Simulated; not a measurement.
A 6-atom cell of BeBr2 started from a crystallographic database, relaxed with r2SCAN+rVV10. The symmetry is Ibam (No. 72, orthorhombic); a = 5.487 Å, b = 10.364 Å, c = 5.521 Å in the conventional setting, 26.17 Å³ an atom. Be is surrounded by 4 Br at 2.19 Å; Br is surrounded by 2 Be at 2.19 Å.

The axes x, y and z are those of this cell:
```yaml
crystal:
  lattice:
    - [-2.74356, 5.18208, 2.76069]
    - [2.74356, -5.18208, 2.76069]
    - [2.74356, 5.18208, -2.76069]
  atoms:
    - { symbol: Be, position: [0.25000, 0.25000, 0.00000] }
    - { symbol: Be, position: [0.75000, 0.75000, 0.00000] }
    - { symbol: Br, position: [0.11605, 0.21879, 0.33483] }
    - { symbol: Br, position: [0.88395, 0.78121, 0.66517] }
    - { symbol: Br, position: [0.38395, 0.71879, 0.10274] }
    - { symbol: Br, position: [0.61605, 0.28121, 0.89726] }
```

Unstrained: The PBE gap is indirect, 5.337 eV (Γ–Σ₀ (0.85 of the way from Γ) to Γ), below the direct gap of 5.488 eV at Γ. The r2SCAN gap is indirect, 5.911 eV (Γ–Σ₀ (0.85 of the way from Γ) to Γ), below the direct gap of 6.075 eV at Γ. The HSE06 gap is indirect, 6.541 eV (Γ–Σ₀ (0.85 of the way from Γ) to Γ), below the direct gap of 6.656 eV at Γ. Meshes: PBE 6×6×6, r2SCAN 6×6×6, HSE06 4×4×4. Strains are changes of length per length. After each strain the atoms were relaxed again with r2SCAN+rVV10 in this cell and within any symmetry left, so distortions that break it or need a larger cell weren't tested; points keep the names that they have in the unstrained zone. Spin-unpolarised throughout; all numbers are computed.

(1) Apply uniaxial +1.88 % along z, other directions held. How far does the gap move, against the unstrained cell?

(2) For epitaxial +4.46 % in the xy plane, how far does the free direction move, and what happens to the gap?

(3) Estimate what uniaxial +4.74 % along y, other directions held does to the gap.

Answers

(1) PBE: the gap goes from 5.337 to 5.277 eV (-0.060 eV). r2SCAN: the gap goes from 5.911 to 5.948 eV (+0.037 eV). HSE06: the gap goes from 6.541 to 6.528 eV (-0.012 eV).

(2) The normal strain at zero normal stress is -0.59 %, 0.13 of the in-plane strain with the sign turned. PBE: the gap goes from 5.337 to 5.279 eV (-0.058 eV). r2SCAN: the gap goes from 5.911 to 5.975 eV (+0.064 eV). HSE06: the gap goes from 6.541 to 6.522 eV (-0.018 eV).

(3) PBE: the gap goes from 5.337 to 5.280 eV (-0.058 eV). r2SCAN: the gap goes from 5.911 to 5.981 eV (+0.070 eV). HSE06: the gap goes from 6.541 to 6.528 eV (-0.013 eV).

Spin-orbit coupling is left out.

The meshes of the hybrids are coarse, so their gaps aren't converged to the digits shown.

Wall times with 6 atoms in the input: PBE single point (4 runs), 3.5 to 4 s each; r2SCAN single point (4 runs), 7.9 to 8.7 s each; HSE06 single point (4 runs), 91 s to 1.7 min each. They ran on 4 threads of Arm Neoverse V1. Launch command: `dft run input.yaml --threads 4 --pin off --max-ram 4608MiB --backend cpu --events-out ev --progress --plain --runs-dir out`. Each time covers all that its run computed. The hosts were shared, so the times are rough. The program was a development build.
